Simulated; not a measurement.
Sb₂S₃, one structure, two calculations

Cell: a computed structure from the Materials Project (it need not be an observed phase), taken as it stands.

```cif
data_Sb2S3
_symmetry_space_group_name_H-M 'Pnma'
_symmetry_Int_Tables_number 62
_cell_length_a 11.8001
_cell_length_b 3.8447
_cell_length_c 11.3671
_cell_angle_alpha 90.000
_cell_angle_beta 90.000
_cell_angle_gamma 90.000
loop_
_atom_site_label
_atom_site_type_symbol
_atom_site_symmetry_multiplicity
_atom_site_Wyckoff_symbol
_atom_site_fract_x
_atom_site_fract_y
_atom_site_fract_z
Sb1 Sb 4 c 0.8574 0.7500 0.4656
Sb5 Sb 4 c 0.9669 0.2500 0.1731
S9 S 4 c 0.8759 0.7500 0.0615
S13 S 4 c 0.0485 0.7500 0.3792
S17 S 4 c 0.3002 0.2500 0.1885
```

One atom of each set is listed.

First run. The numbers come from a DFT calculation (PBE, plane waves and PAW, scalar-relativistic, 420 eV cutoff, Γ-centred 3×7×3 k-points, Fermi–Dirac smearing 0.02 eV).

```csv
site,V_zz (10²¹ V/m²),η
Sb1,-19.86,0.05
Sb5,-17.60,0.32
S9,-13.90,0.44
S13,7.22,0.67
S17,5.83,0.72
```

Second run. The same atoms and settings, except that the functional is r2SCAN and the cutoff is 500 eV.

(1) What does the second run give?

Answers

(1) 

| site | V_zz | η | change of V_zz |
| --- | --- | --- | --- |
| Sb1 | -21.8 | 0.05 | -1.94 |
| Sb5 | -19.22 | 0.32 | -1.62 |
| S9 | -14.18 | 0.45 | -0.28 |
| S13 | 7.70 | 0.60 | +0.48 |
| S17 | 5.95 | 0.73 | +0.12 |

The largest change of V_zz is on Sb1, from -19.86 to -21.8. In per cent, |V_zz| changes by +9 to +10 on Sb, +2 to +7 on S (all sites that start above 0.5).

Without spin–orbit coupling (the program notes it for Sb) the gradients can shift by some per cent, and by up to a factor of two, as the program warns. With these PAW files V_zz is typically within 2 to 3 % of all-electron values, but misses above 10 % occur on Sb.

Of two timed runs behind this (inputs of 20 atoms), the shorter took 77 s of wall time and the longer 2.7 min, on one thread of Arm Neoverse V2. Launch command: `dft run input.yaml --threads 1 --pin off --max-ram 2560MiB --backend cpu --events-out ev --progress --plain --runs-dir out`. The hosts were shared with other jobs. The program was a development build.
